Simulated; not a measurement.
Crystal: Rh.

```
CELL_PARAMETERS angstrom
2.73098 0.00000 0.00000
-1.36549 2.36510 0.00000
0.00000 0.00000 4.42849
ATOMIC_POSITIONS crystal
Rh 0.33333 0.66667 0.25000
Rh 0.66667 0.33333 0.75000
```

This isn't the form of Rh at room conditions, which is fcc.

Base run:

- Program: an electronic-structure code
- Functional: r2SCAN
- Potentials or basis: all-electron LAPW, scalar-relativistic
- Cutoff: 270 eV
- Density cutoff: 1081 eV
- Basis error allowed: 0.001 eV/atom
- k mesh: 11 × 11 × 6
- Occupations: fermi-dirac, width 0.05 eV
- Spin: no spin polarisation

Its results: pressure -9.6 GPa.

The run is repeated on the same cell with these changes: functional from r2SCAN to LDA. What comes out?

Pressure -19.4 GPa.

Not every run made on this cell is shown here.

Cost: of two timed runs behind this (inputs of 2 atoms), the shorter needed 7.9 s of wall time and the longer 37 s, on one thread of AMD EPYC 9R45 (Zen 5) or Intel Xeon at 2.7 GHz. The hosts were shared with other jobs. The program was a development build.
